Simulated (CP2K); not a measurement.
Si2Ni:

```
Ni Si
1.0
     3.82262    0.00000    0.00000
     1.91131    3.31049    0.00000
     1.91131    1.10350    3.12116
Ni Si
1 2
Direct
  0.00000 0.00000 0.00000
  0.75000 0.75000 0.75000
  0.25000 0.25000 0.25000
```

Base run:

- Program: CP2K 2026.2
- Functional: PBEsol
- Potentials or basis: GTH_POTENTIALS Ni GTH-PBE-q18; POTENTIAL_UZH Si GTH-PBE-q4; TZVP-MOLOPT-SR-GTH, TZVP-MOLOPT-PBE-GTH basis
- Density cutoff: 8163 eV
- k mesh: 9 × 9 × 9
- Occupations: fermi-dirac, width 0.01 eV
- Spin: collinear spin, ferromagnetic start
- Starting moments: [1.0, 0.0, 0.0] μB

Its results: pressure 0.6 GPa.

The run is repeated on the same cell with these changes: functional from PBEsol to PBE; eps_default from 1.0E-10 to 1.0E-9. What comes out?

Pressure 4.0 GPa.

Caveats: the basis of atomic orbitals isn't converged, which shifts pressures, moduli and gaps; the potentials were made for another functional, which shifts forces and pressure (some runs).

Wall times with 3 atoms in the input: PBE band structure, 2.7 min; PBEsol band structure, 3.1 min. They ran on one thread of Arm Neoverse V2. This isn't a like-for-like benchmark. The hosts were shared with other jobs, which can slow a run.
